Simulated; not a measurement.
NiHg, DFT, PBE, PAW with the program's default frozen-core files, scalar-relativistic, run on 1 thread of Arm Neoverse V1 on a shared host.

Structure from Materials Project entry mp-1057320 (possibly hypothetical), not relaxed further.

Command: `dft run input.yaml --threads 1 --pin off --max-ram 2048MiB --backend cpu --events-out ev --progress --plain --runs-dir out`

```yaml
crystal:
  lattice:
    - [3.101697, 0.0, 0.0]
    - [0.0, 3.101697, 0.0]
    - [0.0, 0.0, 3.258154]
  atoms:
    - { symbol: Ni, position: [0.5, 0.5, 0.5] }
    - { symbol: Hg, position: [0.0, 0.0, 0.0] }
kpoints:
  mp_grid: { grid: [11, 11, 10] }
  band_path:
    path:
      - [0.0, 0.0, 0.0]
      - [0.0, 0.5, 0.0]
      - [0.5, 0.5, 0.0]
      - [0.0, 0.0, 0.0]
      - [0.0, 0.0, 0.5]
      - [0.0, 0.5, 0.5]
      - [0.5, 0.5, 0.5]
      - [0.0, 0.0, 0.5]
      - [0.0, 0.5, 0.0]
    npoints: 5
scf:
  occupations: { method: fermi_dirac, width: 0.05 }
hamiltonian:
  xc: pbe
  pseudopotentials: { kind: paw }
output:
  forces: true
  stress: true
  eigenvalues: true
  efg: { contact_densities: true }
```

(1) How large is the problem that the program sets up?

(2) About how long does it take?

(3) And the same cell and mesh by all-electron LAPW, asked for forces, stress, eigenvalues and the same band path, on the same hardware?

Answers

(1) 126 irreducible k-points, 611 plane waves at Γ, 23 bands.

(2) 7.9 s of wall time for 6 SCF iterations. Times on shared machines scatter by tens of per cent.

(3) 65 s.
